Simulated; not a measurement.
ScCo2: reading a single point

```yaml
crystal:
  lattice:
    - [0.00000, 3.41709, 3.41709]
    - [3.41709, 0.00000, 3.41709]
    - [3.41709, 3.41709, 0.00000]
  atoms:
    - { symbol: Sc, position: [0.00000, 0.00000, 0.00000] }
    - { symbol: Sc, position: [0.25000, 0.25000, 0.25000] }
    - { symbol: Co, position: [0.62500, 0.62500, 0.62500] }
    - { symbol: Co, position: [0.12500, 0.62500, 0.62500] }
    - { symbol: Co, position: [0.62500, 0.62500, 0.12500] }
    - { symbol: Co, position: [0.62500, 0.12500, 0.62500] }
```

The numbers come from plane-wave PAW DFT: PBE, no spin polarisation, 420 eV, 9×9×9 Γ-centred k points, fermi-dirac occupations (width 0.1 eV). Nothing was relaxed.

Formation energy: -0.34 eV an atom against the elements' usual phases (free molecules for gases, crystals otherwise, with no correction for O₂ or N₂), so it is bound against them; other compounds may still compete. Relaxing would lower it.
Stress: The pressure is 0.7 GPa (compression positive), so with the atoms held at these fractions the cell would first expand.
Electronic structure: It is a metal, with about 8.2 states/eV a cell as the mean within 0.25 eV of the Fermi level, mostly Co d (87 %).
Forces: The forces vanish by the symmetry of the sites.
Charges: Bader charges in e: Sc +1.40, Co -0.70. In the mean Sc gives up most and Co takes most.

Origin: a database entry at a rescaled volume. Caveats: no spin polarisation, so a magnetic state may lie lower.

Time and hardware: the run behind this (6 atoms in its input) needed 29 s (wall time) on one thread (processor not recorded). The program was a development build.
